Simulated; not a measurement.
**Structure relaxation of ZnAu₃**

These are results of DFT PBE, scalar-relativistic, plane waves, PAW, not measurements. Cutoff 420 eV, Γ-centred k mesh, Gaussian smearing, no spin polarisation in the final step.

A relaxed cell is given with its space group left out.

```yaml
crystal:
  lattice:
    - [-2.85419, 2.85419, 16.80495]
    - [2.85419, -2.85419, 16.80495]
    - [2.85419, 2.85419, -16.80495]
  atoms:
    - { symbol: Zn, position: [0.43184, 0.93184, 0.50000] }
    - { symbol: Zn, position: [0.06816, 0.56816, 0.50000] }
    - { symbol: Zn, position: [0.56816, 0.06816, 0.50000] }
    - { symbol: Zn, position: [0.31816, 0.31816, 0.00000] }
    - { symbol: Zn, position: [0.93184, 0.43184, 0.50000] }
    - { symbol: Zn, position: [0.68184, 0.68184, 0.00000] }
    - { symbol: Zn, position: [0.81816, 0.81816, 0.00000] }
    - { symbol: Zn, position: [0.18184, 0.18184, 0.00000] }
    - { symbol: Au, position: [0.31845, 0.18155, 0.50000] }
    - { symbol: Au, position: [0.55951, 0.55951, 0.00000] }
    - { symbol: Au, position: [0.87654, 0.87500, 0.50154] }
    - { symbol: Au, position: [0.18155, 0.68155, 0.86309] }
    - { symbol: Au, position: [0.93155, 0.93155, 0.36309] }
    - { symbol: Au, position: [0.19049, 0.69049, 0.50000] }
    - { symbol: Au, position: [0.37346, 0.37500, 0.49846] }
    - { symbol: Au, position: [0.44049, 0.44049, 0.00000] }
    - { symbol: Au, position: [0.06845, 0.43155, 0.00000] }
    - { symbol: Au, position: [0.30951, 0.80951, 0.50000] }
    - { symbol: Au, position: [0.56845, 0.56845, 0.63691] }
    - { symbol: Au, position: [0.69049, 0.19049, 0.50000] }
    - { symbol: Au, position: [0.62500, 0.12346, 0.99846] }
    - { symbol: Au, position: [0.94049, 0.94049, 0.00000] }
    - { symbol: Au, position: [0.80951, 0.30951, 0.50000] }
    - { symbol: Au, position: [0.68155, 0.81845, 0.50000] }
    - { symbol: Au, position: [0.62500, 0.62346, 0.49846] }
    - { symbol: Au, position: [0.12500, 0.12654, 0.50154] }
    - { symbol: Au, position: [0.81845, 0.31845, 0.13691] }
    - { symbol: Au, position: [0.37654, 0.87500, 0.00154] }
    - { symbol: Au, position: [0.05951, 0.05951, 0.00000] }
    - { symbol: Au, position: [0.12500, 0.62654, 0.00154] }
    - { symbol: Au, position: [0.43155, 0.06845, 0.00000] }
    - { symbol: Au, position: [0.87346, 0.37500, 0.99846] }
```

The zero of energy is the elements' standard structures at the same level; no fitted shifts are applied.

Question: What space group does it have?

Answer: I4_1/acd (No. 142). Conventional cell: a = 5.708 Å, c = 33.610 Å. Zn has 10 Au at 2.72–2.87 Å; Au on Wyckoff site f (8 atoms of the primitive cell) has 2 Zn at 2.72 Å, 9 Au at 2.89–2.96 Å and 2 Zn at 3.44 Å; Au on Wyckoff site d (8 atoms of the primitive cell) is coordinated by 4 Zn at 2.87 Å and 8 Au at 2.89–2.99 Å; around Au on Wyckoff site e (8 atoms of the primitive cell) lie 4 Zn at 2.77–2.78 Å and 8 Au at 2.85–2.99 Å.

Question: What is its formation energy per atom?

Answer: -0.15 eV/atom.

Question: Is it a metal?

Answer: Yes, bands cross the Fermi level on the 10×10×10 mesh.

The final run used a 10×10×10 mesh on its 32-atom cell and 0.10 eV smearing. The k mesh leaves about 4 meV/atom of noise in metals. Spin–orbit coupling is left out.

Cost: 2 runs of about 3.2 core-hours in all, on Arm Neoverse V2 (shared hosts).